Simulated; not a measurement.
**CuPd (Skaergaardite) under changes of volume**

One of the cells (13.339 Å³/atom); the others are scaled copies at fixed shape and fractional positions:

```xyz
2
Lattice="2.9880 0.0000 0.0000 0.0000 2.9880 0.0000 0.0000 0.0000 2.9880" Properties=species:S:1:pos:R:3 pbc="T T T"
Pd    1.4940    1.4940    1.4940
Cu    0.0000    0.0000    0.0000
```

* Program: an electronic-structure code
* Functional: r2SCAN
* Potentials or basis: all-electron LAPW, scalar-relativistic
* Cutoff: 296 eV (chosen from the basis error)
* Basis error allowed: 0.001 eV/atom
* k mesh: 9 × 9 × 9
* Occupations: fermi-dirac, width 0.05 eV
* Spin: no spin polarisation

```tsv
volume (Å³/atom)	energy over the lowest point (meV/atom)	pressure (GPa)
12.538	21.44	10.7
12.805	7.54	6.2
13.072	?	?
13.339	0.00	-1.3
13.605	4.79	-4.4
13.872	14.33	-7.1
14.139	28.12	-9.5
```

Problem. What does the run at 13.072 Å³/atom give?

Solution. Energy over the lowest point 0.67 meV/atom; pressure 2.2 GPa.

Worked out: A Birch-Murnaghan fit of order 3 (a polynomial in V^(-2/3)) to the other rows has its minimum at 13.23 Å³/atom with B0 = V·E''(V) = 170 GPa and B' = 5.4. It gives 0.68 meV/atom at 13.072 Å³/atom, against the run's 0.67, and -dE/dV = 2.2 GPa, against 2.2.

Energies are extrapolated to zero smearing.

Time and hardware: 7 timed runs behind this (r2SCAN single point; inputs of 2 atoms) needed 15 to 17 s of wall time each (median 16 s), on one thread of Arm Neoverse V2. Launch command: `dft run input.yaml --threads 1 --pin off --max-ram 3072MiB --backend cpu --events-out ev --progress --plain --runs-dir out`. The hosts were shared, so the times are rough. The program was a development build.
